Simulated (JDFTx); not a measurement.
# Zn (P6_3/mmc) in JDFTx: a series of runs

One crystal, Zn, is run at these levels: LDA; tasks: equation of state.

Program: JDFTx 1.7.0 (patched build). These are calculated values, not measurements. Logs are shortened: lines on timing, memory, paths and dates and some standing lists are left out, and cuts for length are marked. The log counts tension as positive stress, the text compression.

**1. Starting point**

The structure is hexagonal, space group P6_3/mmc (No. 194). Conventional cell: a = 2.670 Å, b = 2.670 Å, c = 4.966 Å, α = 90.00°, β = 90.00°, γ = 120.00°. Zn (site symmetry -6m2) is surrounded by 12 Zn at 2.67 to 2.92 Å.

**2. Equation of state, LDA, 14.41 Å³/atom (volume scaled by 0.94)**

Zn.in reads:

```
include Zn.lattice
coords-type Lattice
include Zn.ionpos

ion-species pseudo/Zn.upf
elec-cutoff 36 288
elec-ex-corr lda-PW
kpoint-folding 11 11 6
elec-smearing Fermi 0.0018374661
elec-n-bands 27
electronic-SCF nIterations 100 energyDiffThreshold 1e-09
electronic-minimize nIterations 30 energyDiffThreshold 1e-7
forces-output-coords Cartesian

dump-name run.$VAR
dump End Ecomponents EigStats BandEigs Kpoints Forces Stress
```

Zn.lattice reads:

```
lattice \
    4.9425690608    -2.4712845303     0.0000000000 \
    0.0000000000     4.2803903667     0.0000000000 \
    0.0000000000     0.0000000000     9.1928082232
```

Zn.ionpos reads:

```
ion Zn     0.6666666667     0.3333333333     0.7500000000 1
ion Zn     0.3333333333     0.6666666667     0.2500000000 1
```

Potentials or basis: PseudoDojo-SR-LDA-0.4.1-standard with smoothed tails.

Run with:

```bash
jdftx -c 1 -i Zn.in -o Zn.out
```

The log of the run:

```text
*************** JDFTx 1.7.0 (patched build) ***************

Input parsed successfully to the following command list (including defaults):

basis kpoint-dependent
coords-type Lattice
core-overlap-check vector
coulomb-interaction Periodic
davidson-band-ratio 1.1
dump End Forces BandEigs EigStats Ecomponents Stress Kpoints
dump-name run.$VAR
elec-cutoff 36 288
elec-eigen-algo Davidson
elec-ex-corr lda-PW
elec-n-bands 27 1
elec-smearing Fermi 0.00183747
electronic-minimize  \
	dirUpdateScheme      FletcherReeves \
	linminMethod         DirUpdateRecommended \
	nIterations          30 \
	history              15 \
	knormThreshold       0 \
	maxThreshold         no \
	energyDiffThreshold  1e-07 \
	nEnergyDiff          2 \
	convergeAll          no \
	alphaTstart          1 \
	alphaTmin            1e-10 \
	updateTestStepSize   yes \
	alphaTreduceFactor   0.1 \
	alphaTincreaseFactor 3 \
	nAlphaAdjustMax      3 \
	wolfeEnergy          0.0001 \
	wolfeGradient        0.9 \
	abortOnFailedStep    no \
	fdTest               no
electronic-scf  \
	nIterations	100 \
	energyDiffThreshold	1e-09 \
	residualThreshold	1e-07 \
	mixFraction	0.5 \
	qMetric	0.8 \
	history	10 \
	nEigSteps	2 \
	eigDiffThreshold	1e-08 \
	mixedVariable	Density \
	qKerker	0.8 \
	qKappa	-1 \
	verbose	no \
	mixFractionMag	1.5
exchange-regularization WignerSeitzTruncated
fluid None
fluid-ex-corr lda-TF lda-PZ
fluid-gummel-loop 10 1.000000e-05
fluid-minimize  \
	dirUpdateScheme      PolakRibiere \
	linminMethod         DirUpdateRecommended \
	nIterations          100 \
	history              15 \
	knormThreshold       0 \
	maxThreshold         no \
	energyDiffThreshold  0 \
	nEnergyDiff          2 \
	convergeAll          no \
	alphaTstart          1 \
	alphaTmin            1e-10 \
	updateTestStepSize   yes \
	alphaTreduceFactor   0.1 \
	alphaTincreaseFactor 3 \
	nAlphaAdjustMax      3 \
	wolfeEnergy          0.0001 \
	wolfeGradient        0.9 \
	abortOnFailedStep    no \
	fdTest               no
fluid-solvent H2O 55.338 ScalarEOS \
	epsBulk 78.4 \
	pMol 0.92466 \
	epsInf 1.77 \
	Pvap 1.06736e-10 \
	sigmaBulk 4.62e-05 \
	Rvdw 2.61727 \
	Res 1.42 \
	tauNuc 343133 \
	poleEl 15 7 1
forces-output-coords Cartesian
ion Zn   0.666666666700000   0.333333333300000   0.750000000000000 1
ion Zn   0.333333333300000   0.666666666700000   0.250000000000000 1
[... 92 lines left out ...]
[          0         -0   0.683489  ]
Minimum fftbox size, Smin = [  28  28  52  ]
Chosen fftbox size, S = [  28  28  54  ]

---------- Exchange Correlation functional ----------
Initalized Slater LDA exchange.
Initalized Perdew-Wang LDA correlation.

---------- Setting up pseudopotentials ----------
Width of ionic core gaussian charges (only for fluid interactions / plotting) set to 0

Reading pseudopotential file 'pseudo/Zn.upf':
  'Zn' pseudopotential, 'SLA  PW   NOGX NOGC' functional
  Generated using ONCVPSP code by D. R. Hamann
  20 valence electrons, 4 orbitals, 6 projectors, 1001 radial grid points, with lMax = 2
    3S    l: 0   occupation:  2.0   eigenvalue: -4.726958
    3P    l: 1   occupation:  6.0   eigenvalue: -3.059874
    3D    l: 2   occupation: 10.0   eigenvalue: -0.383098
    4S    l: 0   occupation:  2.0   eigenvalue: -0.228564
  Core radius for overlap checks: 1.79 bohrs.

Initialized 1 species with 2 total atoms.

Folded 1 k-points by 11x11x6 to 726 k-points.

---------- Setting up k-points, bands, fillings ----------
Reduced to 64 k-points under symmetry.
Computing the number of bands and number of electrons
Calculating initial fillings.
nElectrons:  40.000000   nBands: 27   nStates: 64

----- Setting up reduced wavefunction bases (one per k-point) -----
average nbasis = 2006.544 , ideal nbasis = 2006.467

---------- Setting up ewald sum ----------
Optimum gaussian width for ewald sums = 2.059206 bohr.
Real space sum over 1521 unit cells with max indices [  6  6  4  ]
Reciprocal space sum over 2057 terms with max indices [  5  5  8  ]

---------- Allocating electronic variables ----------
Initializing wave functions:  linear combination of atomic orbitals
Note: number of bands (27) exceeds available atomic orbitals (20)
Zn pseudo-atom occupations:   s ( 2 2 )  p ( 6 )  d ( 10 )
	FillingsUpdate:  mu: +0.595410583  nElectrons: 40.000000
LCAOMinimize: Iter:   0  F: -413.0768373572763039  |grad|_K:  6.753e-04  alpha:  1.000e+00
	FillingsUpdate:  mu: +0.599565079  nElectrons: 40.000000
LCAOMinimize: Iter:   1  F: -413.0828209931622155  |grad|_K:  1.216e-05  alpha:  6.128e-01  linmin:  1.711e-01  cgtest: -9.244e-01
	FillingsUpdate:  mu: +0.599568785  nElectrons: 40.000000
[... 8 lines of inner loops ...]
	FillingsUpdate:  mu: +0.599500757  nElectrons: 40.000000
LCAOMinimize: Iter:   5  F: -413.0828234274708279  |grad|_K:  3.892e-09  alpha:  2.684e-01  linmin: -1.146e-01  cgtest:  9.990e-01
LCAOMinimize: Encountered beta<0, resetting CG.
LCAOMinimize: Converged (|Delta F|<1.000000e-06 for 2 iters).

-------- Electronic minimization -----------
Will mix electronic density at each iteration.
	FillingsUpdate:  mu: +0.599500757  nElectrons: 40.000000
	FillingsUpdate:  mu: +0.567347489  nElectrons: 40.000000
SCF: Cycle:  0   F: -413.148140554309805   dF: -6.532e-02   |Residual|: 2.931e-02   |deigs|: 5.142e-02
	FillingsUpdate:  mu: +0.568003241  nElectrons: 40.000000
SCF: Cycle:  1   F: -413.148700717826841   dF: -5.602e-04   |Residual|: 1.264e-02   |deigs|: 5.591e-03
	FillingsUpdate:  mu: +0.568385703  nElectrons: 40.000000
SCF: Cycle:  2   F: -413.148734298506781   dF: -3.358e-05   |Residual|: 4.055e-03   |deigs|: 1.589e-03
	FillingsUpdate:  mu: +0.568322737  nElectrons: 40.000000
SCF: Cycle:  3   F: -413.148737187247605   dF: -2.889e-06   |Residual|: 1.535e-03   |deigs|: 8.108e-04
	FillingsUpdate:  mu: +0.568422457  nElectrons: 40.000000
SCF: Cycle:  4   F: -413.148738509262500   dF: -1.322e-06   |Residual|: 4.661e-04   |deigs|: 4.985e-04
	FillingsUpdate:  mu: +0.568413259  nElectrons: 40.000000
SCF: Cycle:  5   F: -413.148738606490042   dF: -9.723e-08   |Residual|: 1.086e-04   |deigs|: 1.176e-04
	FillingsUpdate:  mu: +0.568409623  nElectrons: 40.000000
SCF: Cycle:  6   F: -413.148738615494494   dF: -9.004e-09   |Residual|: 4.584e-05   |deigs|: 6.843e-05
	FillingsUpdate:  mu: +0.568410516  nElectrons: 40.000000
SCF: Cycle:  7   F: -413.148738617257379   dF: -1.763e-09   |Residual|: 1.665e-05   |deigs|: 5.481e-05
	FillingsUpdate:  mu: +0.568411169  nElectrons: 40.000000
SCF: Cycle:  8   F: -413.148738617653748   dF: -3.964e-10   |Residual|: 5.095e-06   |deigs|: 4.669e-05
	FillingsUpdate:  mu: +0.568411015  nElectrons: 40.000000
SCF: Cycle:  9   F: -413.148738617749416   dF: -9.567e-11   |Residual|: 3.429e-06   |deigs|: 3.997e-05
SCF: Converged (|Delta E|<1.000000e-09 for 2 iters).

Setting wave functions to eigenvectors of Hamiltonian

# Stress tensor in Cartesian coordinates [Eh/a0^3]:
[  0.000340144            0            0  ]
[            0  0.000340144            0  ]
[            0            0  0.000344653  ]

# Ionic positions in lattice coordinates:
ion Zn   0.666666666666667   0.333333333333333   0.750000000000000 1
ion Zn   0.333333333333333   0.666666666666667   0.250000000000000 1

# Forces in Cartesian coordinates:
force Zn   0.000000000000000  -0.000000000000000  -0.000000000000000 1
force Zn  -0.000000000000000   0.000000000000000  -0.000000000000000 1

# Energy components:
   Eewald =     -250.5488659359174903
       EH =      135.8836862627382800
     Eloc =     -346.9903352787342214
      Enl =      -95.8903085320569346
      Exc =      -44.2744268291771661
 Exc_core =        4.6920543066501592
       KE =      183.9796252874334357
-------------------------------------
     Etot =     -413.1485707190639687
       TS =        0.0001678986854661
-------------------------------------
        F =     -413.1487386177494159

IonicMinimize: Iter:   0  F: -413.148738617749416  |grad|_K:  2.250e-35
IonicMinimize: Converged (|grad|_K<1.000000e-04).

#--- Lowdin population analysis ---
# oxidation-state Zn +0.563 +0.563

Dumping 'run.eigStats' ...
	eMin: -4.052067 at state 0 ( [ +0.000000 +0.000000 +0.000000 ] spin 0 )
	HOMO: +0.567892 at state 62 ( [ +0.272727 +0.363636 +0.333333 ] spin 0 )
	mu  : +0.568411
	LUMO: +0.570613 at state 9 ( [ +0.000000 +0.181818 +0.166667 ] spin 0 )
	eMax: +1.329572 at state 47 ( [ +0.181818 +0.181818 +0.500000 ] spin 0 )
	HOMO-LUMO gap: +0.002721
	Optical gap  : +0.037112 at state 44 ( [ +0.181818 +0.181818 +0.000000 ] spin 0 )
Done!
```

It took 77 s on 1 thread of Intel Xeon Platinum 8488C (Sapphire Rapids), shared host; peak memory 0.18 GiB.

Results:

```yaml
Free_energy: -11242.3499 eV
Band_gap_on_the_k_mesh: none (metal or under the smearing width)
```

Caveat: the cutoff is too short for stress, so the log's stress isn't used.

**3. Equation of state, LDA, 14.72 Å³/atom (volume scaled by 0.96)**

Zn.in is that of step 2.

Zn.lattice reads:

```
lattice \
    4.9773770320    -2.4886885160     0.0000000000 \
    0.0000000000     4.3105349539     0.0000000000 \
    0.0000000000     0.0000000000     9.2575484423
```

Zn.ionpos is that of step 2.

Potentials or basis: PseudoDojo-SR-LDA-0.4.1-standard with smoothed tails.

Run with:

```bash
jdftx -c 1 -i Zn.in -o Zn.out
```

Wall time 83 s (1 thread of Intel Xeon Platinum 8488C (Sapphire Rapids), shared host); peak memory 0.19 GiB.

Results (log left out):

```
Free energy            : -11242.3267 eV
Band gap on the k mesh : none (metal or under the smearing width)
```

Caveat: the cutoff is too short for stress, so the log's stress isn't used.

**4. Equation of state, LDA, 15.02 Å³/atom (volume scaled by 0.98)**

Zn.in is that of step 3.

Zn.lattice reads:

```
lattice \
    5.0117048549    -2.5058524275     0.0000000000 \
    0.0000000000     4.3402637205     0.0000000000 \
    0.0000000000     0.0000000000     9.3213956215
```

Zn.ionpos is that of step 3.

Run with:

```bash
jdftx -c 1 -i Zn.in -o Zn.out
```

Run time: 75 s. Hardware: 1 thread of Intel Xeon Platinum 8488C (Sapphire Rapids), shared host; peak memory 0.19 GiB.

The run converged. Its results:

| Quantity | Value |
| --- | --- |
| Free energy | -11242.2981 eV |
| Band gap on the k mesh | none (metal or under the smearing width) |

Caveat: the cutoff is too short for stress, so the log's stress isn't used.

**5. Equation of state, LDA, 15.33 Å³/atom**

Zn.in is that of step 4.

Zn.lattice reads:

```
lattice \
    5.0455687528    -2.5227843764     0.0000000000 \
    0.0000000000     4.3695907164     0.0000000000 \
    0.0000000000     0.0000000000     9.3843799349
```

Zn.ionpos is that of step 4.

Run with:

```bash
jdftx -c 1 -i Zn.in -o Zn.out
```

It took 78 s on 1 thread of Intel Xeon Platinum 8488C (Sapphire Rapids), shared host; peak memory 0.19 GiB.

It converged, with:

```
Free energy            : -11242.2649 eV
Band gap on the k mesh : none (metal or under the smearing width)
```

Caveat: the cutoff is too short for stress, so the log's stress isn't used.

**6. Equation of state, LDA, 15.64 Å³/atom (volume scaled by 1.02)**

Zn.in is that of step 5.

Zn.lattice reads:

```
lattice \
    5.0789840891    -2.5394920447     0.0000000000 \
    0.0000000000     4.3985292466     0.0000000000 \
    0.0000000000     0.0000000000     9.4465299576
```

Zn.ionpos is that of step 5.

Potentials or basis: PseudoDojo-SR-LDA-0.4.1-standard with smoothed tails.

Run with:

```bash
jdftx -c 1 -i Zn.in -o Zn.out
```

Wall time 85 s (1 thread of Intel Xeon Platinum 8488C (Sapphire Rapids), shared host); peak memory 0.2 GiB.

It converged, with:

```yaml
Free_energy: -11242.2280 eV
Band_gap_on_the_k_mesh: none (metal or under the smearing width)
```

Caveat: the cutoff is too short for stress, so the log's stress isn't used.

**7. Equation of state, LDA, 15.94 Å³/atom (volume scaled by 1.04)**

Zn.in is that of step 6.

Zn.lattice reads:

```
lattice \
    5.1119654295    -2.5559827147     0.0000000000 \
    0.0000000000     4.4270919252     0.0000000000 \
    0.0000000000     0.0000000000     9.5078727801
```

Zn.ionpos is that of step 6.

Run with:

```bash
jdftx -c 1 -i Zn.in -o Zn.out
```

It took 84 s on 1 thread of Intel Xeon Platinum 8488C (Sapphire Rapids), shared host; peak memory 0.2 GiB.

It converged, with:

```yaml
Free_energy: -11242.1871 eV
Band_gap_on_the_k_mesh: none (metal or under the smearing width)
```

Caveat: the cutoff is too short for stress, so the log's stress isn't used.

**8. Equation of state, LDA, 16.25 Å³/atom (volume scaled by 1.06)**

Zn.in is that of step 7.

Zn.lattice reads:

```
lattice \
    5.1445265968    -2.5722632983     0.0000000000 \
    0.0000000000     4.4552907233     0.0000000000 \
    0.0000000000     0.0000000000     9.5684341120
```

Zn.ionpos is that of step 7.

Run with:

```bash
jdftx -c 1 -i Zn.in -o Zn.out
```

Run time: 92 s. Hardware: 1 thread of Intel Xeon Platinum 8488C (Sapphire Rapids), shared host; peak memory 0.2 GiB.

The run converged. Its results:

```
Free energy            : -11242.1435 eV
Band gap on the k mesh : none (metal or under the smearing width)
```

Caveat: the cutoff is too short for stress, so the log's stress isn't used.

**9. Equation of state, LDA**

Potentials or basis: PseudoDojo-SR-LDA-0.4.1-standard with smoothed tails.

This step only gathers the single runs of the series.

What came out:

```yaml
Equilibrium_volume: "13.54 Å³/atom (rough: see the caveat)"
Bulk_modulus_at_fixed_shape_and_positions: 99 GPa (rough)
```

Energy against volume, from the lowest point:
| volume (Å³/atom) | energy (meV/atom) |
| --- | --- |
| 14.410 | 0.00 |
| 14.716 | 11.61 |
| 15.023 | 25.92 |
| 15.330 | 42.49 |
| 15.636 | 60.94 |
| 15.943 | 81.41 |
| 16.249 | 103.20 |

Caveat: the minimum lies near or beyond the end of the volumes run; the cell was scaled at fixed shape and fractional positions, which overstates the stiffness of a crystal with free parameters, most of all of layers and chains.
